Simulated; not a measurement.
Starting structure of a cell relaxation (symmetry kept):

```
CELL_PARAMETERS angstrom
-3.20250 3.20250 2.62600
3.20250 -3.20250 2.62600
3.20250 3.20250 -2.62600
ATOMIC_POSITIONS crystal
Hf 0.66300 0.16300 0.82600
Hf 0.16300 0.33700 0.50000
Hf 0.33700 0.83700 0.17400
Hf 0.83700 0.66300 0.50000
Ni 0.25000 0.25000 0.00000
Ni 0.75000 0.75000 0.00000
```

Computed with DFT PBEsol, scalar-relativistic, plane waves, PAW.

Settings: cutoff 420 eV, Γ-centred mesh 10×10×10 on the computed 6-atom cell, Gaussian smearing of 0.10 eV; no spin polarisation.

Q: What does it relax to?

A: The volume decreases by 0.69 Å³/atom to 17.27 Å³/atom, and the energy falls by 12.7 meV/atom. Final structure:
Space group I4/mcm (No. 140). a = 6.348 Å, b = 6.348 Å, c = 5.142 Å, α = 90.00°, β = 90.00°, γ = 90.00°
```
atom site symmetry x y z
  Hf    8h m.2m  0.1638  0.6638  0.5000
  Ni    4a       422  0.0000  0.0000  0.7500
```

Spin–orbit coupling is left out, which can shift energies with elements as heavy as these. Spin polarisation was left out, and a magnetic state may lie lower.

A run of the PBEsol cell relaxation behind this (6 atoms in its input) took 8 min of wall time on one thread of Arm Neoverse V1, with a peak memory of 0.88 GiB. The host was shared with other jobs. The program was a development build.
